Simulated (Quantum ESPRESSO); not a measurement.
# MnRh (Pm-3m) in Quantum ESPRESSO: single point with PBE

Aim: the single point of MnRh with PBE.

Everything below comes from runs of Quantum ESPRESSO 7.5. Logs are shortened: lines on timing, memory, paths and dates and some standing lists are left out, and cuts for length are marked.

## 1. The crystal as given

Symmetry: Pm-3m, No. 221, cubic system. Conventional cell: a = 3.044 Å, b = 3.044 Å, c = 3.044 Å, α = 90.00°, β = 90.00°, γ = 90.00°. Rh (site symmetry m-3m) has 8 Mn at 2.64 Å as nearest neighbours. Mn (site symmetry m-3m) is surrounded by 8 Rh at 2.64 Å.

## 2. Single point, PBE, collinear spin, ferromagnetic start

pw.in reads:

```
&CONTROL
  calculation = 'scf'
  prefix = 'pwscf'
  outdir = './tmp'
  pseudo_dir = './pseudo'
  tprnfor = .true.
  tstress = .true.
  disk_io = 'nowf'
/
&SYSTEM
  ibrav = 0
  nat = 2
  ntyp = 2
  ecutwfc = 65
  ecutrho = 780
  nbnd = 27
  occupations = 'smearing'
  smearing = 'fd'
  degauss = 0.00367493
  nspin = 2
  starting_magnetization(1) = 0.1235
  starting_magnetization(2) = 0.3667
/
&ELECTRONS
  conv_thr = 4d-10
  electron_maxstep = 120
  mixing_beta = 0.3
/
ATOMIC_SPECIES
Rh   102.9055 Rh_ONCV_PBE-1.0.oncvpsp.upf
Mn    54.9380 mn_pbe_v1.5.uspp.F.UPF
CELL_PARAMETERS angstrom
   3.0440000000    0.0000000000    0.0000000000
   0.0000000000    3.0440000000    0.0000000000
   0.0000000000    0.0000000000    3.0440000000
ATOMIC_POSITIONS crystal
Rh     0.5000000000    0.5000000000    0.5000000000
Mn     0.0000000000    0.0000000000    0.0000000000
K_POINTS automatic
9 9 9 0 0 0
```

Potentials or basis: SSSP 1.3 efficiency PBE.

Started as:

```console
OMP_NUM_THREADS=1 pw.x -in pw.in > pw.out
```

pw.out:

```text
This program is part of the open-source Quantum ESPRESSO suite
     for quantum simulation of materials; please cite
[... 9 lines left out ...]
     --------------------
     sticks:   dense  smooth     PW     G-vecs:    dense   smooth      PW
     Sum        2061     673    213                69983    13397    2301

     Using Slab Decomposition

     bravais-lattice index     =            0
     lattice parameter (alat)  =       5.7523  a.u.
     unit-cell volume          =     190.3402 (a.u.)^3
     number of atoms/cell      =            2
     number of atomic types    =            2
     number of electrons       =        32.00
     number of Kohn-Sham states=           27
     kinetic-energy cutoff     =      65.0000  Ry
     charge density cutoff     =     780.0000  Ry
     scf convergence threshold =      4.0E-10
     mixing beta               =       0.3000
     number of iterations used =            8  plain     mixing
     Exchange-correlation=  SLA  PW   PBX  PBC
                           (   1   4   3   4   0   0   0)

     celldm(1)=   5.752326  celldm(2)=   0.000000  celldm(3)=   0.000000
     celldm(4)=   0.000000  celldm(5)=   0.000000  celldm(6)=   0.000000

     crystal axes: (cart. coord. in units of alat)
               a(1) = (   1.000000   0.000000   0.000000 )
               a(2) = (   0.000000   1.000000   0.000000 )
               a(3) = (   0.000000   0.000000   1.000000 )

     reciprocal axes: (cart. coord. in units 2 pi/alat)
               b(1) = (  1.000000  0.000000  0.000000 )
               b(2) = (  0.000000  1.000000  0.000000 )
               b(3) = (  0.000000  0.000000  1.000000 )

     PseudoPot. # 1 for Rh read from file:
     Rh_ONCV_PBE-1.0.oncvpsp.upf
     Pseudo is Norm-conserving, Zval = 17.0
     Generated using ONCVPSP code by D. R. Hamann
     Using radial grid of 1442 points,  6 beta functions with:
                l(1) =   0
                l(2) =   0
                l(3) =   1
                l(4) =   1
                l(5) =   2
                l(6) =   2

     PseudoPot. # 2 for Mn read from file:
     mn_pbe_v1.5.uspp.F.UPF
     Pseudo is Ultrasoft + core correction, Zval = 15.0
     Generated by new atomic code, or converted to UPF format
     Using radial grid of  859 points,  6 beta functions with:
                l(1) =   0
                l(2) =   0
                l(3) =   1
                l(4) =   1
                l(5) =   2
                l(6) =   2
     Q(r) pseudized with  8 coefficients,  rinner =    0.950   0.950   0.950
                                                       0.950   0.950

     atomic species   valence    mass     pseudopotential
     Rh               17.00   102.90550     Rh( 1.00)
     Mn               15.00    54.93800     Mn( 1.00)

     Starting magnetic structure
     atomic species   magnetization
     Rh              0.123
     Mn              0.367

     48 Sym. Ops., with inversion, found

   Cartesian axes

     site n.     atom                  positions (alat units)
         1        Rh     tau(   1) = (   0.5000000   0.5000000   0.5000000  )
         2        Mn     tau(   2) = (   0.0000000   0.0000000   0.0000000  )

     number of k points=    35  Fermi-Dirac smearing, width (Ry)=  0.0037
                       cart. coord. in units 2pi/alat
        k(    1) = (   0.0000000   0.0000000   0.0000000), wk =   0.0013717
        k(    2) = (   0.0000000   0.0000000   0.1111111), wk =   0.0082305
        k(    3) = (   0.0000000   0.0000000   0.2222222), wk =   0.0082305
        k(    4) = (   0.0000000   0.0000000   0.3333333), wk =   0.0082305
        k(    5) = (   0.0000000   0.0000000   0.4444444), wk =   0.0082305
        k(    6) = (   0.0000000   0.1111111   0.1111111), wk =   0.0164609
[... 27 lines left out ...]
        k(   34) = (   0.3333333   0.4444444   0.4444444), wk =   0.0329218
        k(   35) = (   0.4444444   0.4444444   0.4444444), wk =   0.0109739

     Dense  grid:    69983 G-vectors     FFT dimensions: (  54,  54,  54)

     Smooth grid:    13397 G-vectors     FFT dimensions: (  30,  30,  30)

     Check: negative core charge=   -0.000014
     Generating pointlists ...
     new r_m :   0.3572 (alat units)  2.0549 (a.u.) for type    1
     new r_m :   0.3572 (alat units)  2.0549 (a.u.) for type    2

     Initial potential from superposition of free atoms

     starting charge      31.4995, renormalised to      32.0000
     Starting wfcs are   23 randomized atomic wfcs +    4 random wfcs

     Self-consistent Calculation

     iteration #  1     ecut=    65.00 Ry     beta= 0.30
     Davidson diagonalization with overlap
     ethr =  1.00E-02,  avg # of iterations =  4.5

     total energy              =    -427.81639664 Ry
     estimated scf accuracy    <       1.12208674 Ry

     total magnetization       =     4.02 Bohr mag/cell
     absolute magnetization    =     4.04 Bohr mag/cell

     iteration #  2     ecut=    65.00 Ry     beta= 0.30
     Davidson diagonalization with overlap
     ethr =  3.51E-03,  avg # of iterations =  1.9

     total energy              =    -427.77200978 Ry
     estimated scf accuracy    <       3.33978176 Ry

     total magnetization       =     3.99 Bohr mag/cell
     absolute magnetization    =     4.00 Bohr mag/cell

     iteration #  3     ecut=    65.00 Ry     beta= 0.30
     Davidson diagonalization with overlap
     ethr =  3.51E-03,  avg # of iterations =  1.0

     total energy              =    -428.14091258 Ry
     estimated scf accuracy    <       0.11803450 Ry

     total magnetization       =     4.34 Bohr mag/cell
     absolute magnetization    =     4.36 Bohr mag/cell
[... 94 lines left out ...]
     total magnetization       =     4.09 Bohr mag/cell
     absolute magnetization    =     4.17 Bohr mag/cell

     iteration # 12     ecut=    65.00 Ry     beta= 0.30
     Davidson diagonalization with overlap
     ethr =  1.10E-10,  avg # of iterations =  1.0

     negative rho (up, down):  0.000E+00 4.554E-05

     total energy              =    -428.16418278 Ry
     estimated scf accuracy    <          1.5E-09 Ry

     total magnetization       =     4.09 Bohr mag/cell
     absolute magnetization    =     4.17 Bohr mag/cell

     iteration # 13     ecut=    65.00 Ry     beta= 0.30
     Davidson diagonalization with overlap
     ethr =  4.81E-12,  avg # of iterations =  2.0

     negative rho (up, down):  0.000E+00 4.552E-05

     Magnetic moment per site  (integrated on atomic sphere of radius R)
     atom   1 (R=0.357)  charge= 15.0559  magn=  0.5237
     atom   2 (R=0.357)  charge= 13.4749  magn=  3.4865

     End of self-consistent calculation

 ------ SPIN UP ------------

          k = 0.0000 0.0000 0.0000 (  1743 PWs)   bands (ev):

   -62.2907 -59.7508 -30.9971 -30.9971 -30.9971 -27.6349 -27.6349 -27.6349
    10.9042  13.4699  13.4699  16.0674  16.0674  16.0674  17.5718  17.5718
    18.9578  18.9578  18.9578  27.3311  27.3311  27.3311  34.3794  34.3794
    36.5934  38.5987  38.5987

          k = 0.0000 0.0000 0.1111 (  1711 PWs)   bands (ev):

   -62.2902 -59.7502 -31.0015 -30.9959 -30.9959 -27.6486 -27.6350 -27.6350
    11.1415  13.5783  13.6095  16.0670  16.0670  16.1434  17.4371  17.6249
    18.6853  18.6853  18.8650  26.1487  27.8652  27.8652  34.1944  34.8179
    37.5555  38.3697  38.7744

          k = 0.0000 0.0000 0.2222 (  1691 PWs)   bands (ev):

   -62.2887 -59.7487 -31.0126 -30.9929 -30.9929 -27.6832 -27.6351 -27.6351
    11.8153  13.8944  13.9695  16.0866  16.0866  16.3631  17.0532  17.7745
    18.0563  18.0563  18.6025  23.8735  29.2664  29.2664  33.7453  34.9047
    37.9891  38.8905  38.8905

          k = 0.0000 0.0000 0.3333 (  1703 PWs)   bands (ev):

   -62.2871 -59.7469 -31.0253 -30.9895 -30.9895 -27.7224 -27.6353 -27.6353
    12.7912  14.3634  14.3880  16.1782  16.1782  16.4801  16.6992  17.3694
    17.3694  18.0117  18.2178  21.6320  31.1957  31.1957  33.2772  34.8403
    37.7331  37.8437  37.8437

          k = 0.0000 0.0000 0.4444 (  1678 PWs)   bands (ev):
[... 195 lines left out ...]
          k = 0.3333 0.3333 0.4444 (  1688 PWs)   bands (ev):

   -62.2810 -59.7350 -31.0328 -31.0223 -31.0178 -27.7264 -27.7070 -27.7012
    14.2768  14.7593  14.8032  15.4094  15.5974  15.9453  17.5220  17.5844
    17.9743  18.2730  22.2266  23.8310  27.4638  27.5214  29.2691  29.3584
    32.1606  34.3190  43.5246

          k = 0.3333 0.4444 0.4444 (  1683 PWs)   bands (ev):

   -62.2802 -59.7335 -31.0308 -31.0304 -31.0171 -27.7262 -27.7260 -27.7046
    14.3053  14.7509  14.7721  15.1951  15.9848  16.0155  17.5243  17.5290
    18.1245  18.3313  23.4605  24.5042  26.2435  27.1416  28.7609  30.2935
    30.4727  32.3364  45.0198

          k = 0.4444 0.4444 0.4444 (  1676 PWs)   bands (ev):

   -62.2795 -59.7319 -31.0278 -31.0267 -31.0267 -27.7279 -27.7279 -27.7265
    14.6078  14.7571  14.7571  15.6387  15.6387  15.6777  17.5151  17.5151
    18.3370  18.3370  24.9184  26.3372  26.3372  26.6216  28.6254  28.6254
    28.7124  30.3320  47.7190

 ------ SPIN DOWN ----------

          k = 0.0000 0.0000 0.0000 (  1743 PWs)   bands (ev):

   -59.4543 -58.2803 -27.3272 -27.3272 -27.3272 -26.9531 -26.9531 -26.9531
    11.3075  14.5679  14.5679  17.2788  17.2788  17.2788  20.4023  20.4023
    21.3282  21.3282  21.3282  27.8515  27.8515  27.8515  35.5409  35.5409
    37.7635  38.6657  38.6657

          k = 0.0000 0.0000 0.1111 (  1711 PWs)   bands (ev):

   -59.4530 -58.2803 -27.3281 -27.3166 -27.3166 -26.9717 -26.9625 -26.9625
    11.5459  14.6694  14.7070  17.2218  17.2218  17.3423  20.2473  20.4543
    21.0454  21.0454  21.2417  26.8016  28.4493  28.4493  35.3676  35.8787
    38.4607  38.6797  38.8797

          k = 0.0000 0.0000 0.2222 (  1691 PWs)   bands (ev):

   -59.4497 -58.2805 -27.3284 -27.2866 -27.2866 -27.0207 -26.9894 -26.9894
    12.2220  14.9540  15.0628  17.0783  17.0783  17.5166  19.8264  20.4620
    20.4620  20.5730  21.0095  24.7478  29.9616  29.9616  34.9492  35.8374
    38.1298  39.1884  39.1884

          k = 0.0000 0.0000 0.3333 (  1703 PWs)   bands (ev):

   -59.4459 -58.2807 -27.3239 -27.2437 -27.2437 -27.0811 -27.0288 -27.0288
    13.1976  15.3478  15.4413  16.9169  16.9169  17.7464  19.2763  19.9391
    19.9391  20.6245  20.7139  22.8625  31.9747  31.9747  34.5229  35.6103
    37.9151  38.5169  38.5169

          k = 0.0000 0.0000 0.4444 (  1678 PWs)   bands (ev):
[... 195 lines left out ...]
          k = 0.3333 0.3333 0.4444 (  1688 PWs)   bands (ev):

   -59.4325 -58.2750 -27.3790 -27.3592 -27.2785 -27.1013 -27.0368 -27.0200
    14.7945  15.3092  15.4972  16.8277  16.9722  17.9695  19.5686  19.7566
    20.9823  21.2512  23.7413  25.0498  28.4067  28.6185  29.9968  30.1988
    32.9213  34.7217  43.8444

          k = 0.3333 0.4444 0.4444 (  1683 PWs)   bands (ev):

   -59.4309 -58.2742 -27.3646 -27.3553 -27.2728 -27.1084 -27.0587 -27.0449
    14.7670  15.2767  15.2920  16.8088  17.9420  17.9916  19.3535  19.6032
    21.1441  21.3455  24.7683  25.6150  27.3583  28.2740  29.5797  31.0263
    31.1787  32.7769  45.3073

          k = 0.4444 0.4444 0.4444 (  1676 PWs)   bands (ev):

   -59.4294 -58.2733 -27.3233 -27.3004 -27.3004 -27.1115 -27.1115 -27.0882
    14.9885  15.0942  15.0942  17.7979  17.7979  17.8446  19.3168  19.3168
    21.3562  21.3562  26.0947  27.3835  27.3835  28.0054  29.2051  29.4146
    29.4146  30.8668  47.9664

     the Fermi energy is    18.6859 ev

!    total energy              =    -428.16418278 Ry
     estimated scf accuracy    <          2.5E-10 Ry
     smearing contrib. (-TS)   =      -0.00114409 Ry
     internal energy E=F+TS    =    -428.16303869 Ry

     The total energy is F=E-TS. E is the sum of the following terms:
     one-electron contribution =    -145.88123107 Ry
     hartree contribution      =      90.97026697 Ry
     xc contribution           =     -48.62545500 Ry
     ewald contribution        =    -324.62661960 Ry

     total magnetization       =     4.09 Bohr mag/cell
     absolute magnetization    =     4.17 Bohr mag/cell

     convergence has been achieved in  13 iterations

     negative rho (up, down):  0.000E+00 4.552E-05

     Forces acting on atoms (cartesian axes, Ry/au):

     atom    1 type  1   force =     0.00000000    0.00000000    0.00000000
     atom    2 type  2   force =     0.00000000    0.00000000    0.00000000

     Total force =     0.000000     Total SCF correction =     0.000000

     Computing stress (Cartesian axis) and pressure

     negative rho (up, down):  0.000E+00 4.552E-05
          total   stress  (Ry/bohr**3)                   (kbar)     P=      -22.83
  -0.00015517   0.00000000   0.00000000          -22.83        0.00        0.00
   0.00000000  -0.00015517   0.00000000            0.00      -22.83        0.00
   0.00000000   0.00000000  -0.00015517            0.00        0.00      -22.83

=------------------------------------------------------------------------------=
   JOB DONE.
=------------------------------------------------------------------------------=
```

Run time: 53 s. Hardware: 1 thread of Arm Neoverse V2, shared host; peak memory 0.34 GiB.

What came out:

* Free energy: -5825.4705 eV
* Pressure: -2.3 GPa
* Band gap on the k mesh: none (metal or under the smearing width)
* Net moment: 4.09 μB per cell
* Absolute moment: 4.17 μB per cell
* Site moments: Rh +0.52; Mn +3.49 μB
* Valence electrons inside the program's atomic spheres: Rh 15.06; Mn 13.47
